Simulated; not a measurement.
**MoP: from pressures at one cell to lattice constants**

```cif
data_structure
_symmetry_space_group_name_H-M 'P-6m2'
_symmetry_Int_Tables_number 187
_cell_length_a 3.2230
_cell_length_b 3.2230
_cell_length_c 3.1910
_cell_angle_alpha 90.000
_cell_angle_beta 90.000
_cell_angle_gamma 120.000
_cell_volume 28.71
loop_
_atom_site_label
_atom_site_type_symbol
_atom_site_symmetry_multiplicity
_atom_site_Wyckoff_symbol
_atom_site_fract_x
_atom_site_fract_y
_atom_site_fract_z
_atom_site_occupancy
Mo1 Mo 1 a 0.00000 0.00000 0.00000 1
P1 P 1 d 0.33333 0.66667 0.50000 1
```

The runs use the primitive cell with vectors (3.223, 0.000, 0.000), (-1.612, 2.791, 0.000), (0.000, 0.000, 3.191) Å, to which the k mesh refers.

The cell is COD entry 1539074, as deposited and not checked against the literature; nothing was relaxed.

Spin polarisation is left out, and whether a magnetic state lies lower isn't shown here.

All-electron LAPW, scalar-relativistic.

Settings: a Γ-centred 15×15×13 k mesh, Fermi–Dirac smearing of 0.08 eV, basis error target 0.25 meV/atom, no spin polarisation.

With PBE, a Birch–Murnaghan fit over five volumes gives V0 = 14.53 Å³/atom, B0 = 222.8 GPa and B0′ = 4.42. At the listed cell (14.35 Å³/atom) the functionals give these pressures:

```csv
functional,P (GPa)
PBE,2.77
LDA,-7.07
PBEsol,-3.60
r²SCAN,0.85
```

(1) Taking the stiffness at this cell, B = B0 + B0′P = 235.0 GPa, to hold for all functionals, estimate each one's zero-pressure volume for this shape.

(2) A second PBEsol run at V/V(cell) = 1.04 gives -11.71 GPa. Use both PBEsol points to improve its estimate.

(3) A second r²SCAN run at V/V(cell) = 1.04 gives -7.67 GPa. Use both r²SCAN points to improve its estimate.

Results:

(1) Murnaghan's form from the cell, V0 = V (1 − B0′P/B)^(−1/B0′), gives LDA 13.95, PBEsol 14.14, r²SCAN 14.41 Å³/atom, against 14.53 for PBE; in length, LDA -1.3 %, PBEsol -0.9 %, r²SCAN -0.3 % from PBE. Each functional's own stiffness differs, by 20 to 30 % at times, and the shifts of volume are uncertain by as much.

(2) The mean modulus over that step is −ΔP/Δln V = 207 GPa. A Murnaghan curve with the same B0′ through both points has B0 = 241 GPa and V0 = 14.13 Å³/atom, which confirms the first estimate of 14.14.

(3) The mean modulus over that step is −ΔP/Δln V = 217 GPa. A Murnaghan curve with the same B0′ through both points has B0 = 233 GPa and V0 = 14.41 Å³/atom, which confirms the first estimate of 14.41.

Timing: 10 timed runs behind this (inputs of 2 atoms) took 39 to 90 s of wall time each (median 61 s), on one thread of Intel Xeon Platinum 8488C (Sapphire Rapids), where recorded. Some hosts were shared with other jobs. The program was a development build.
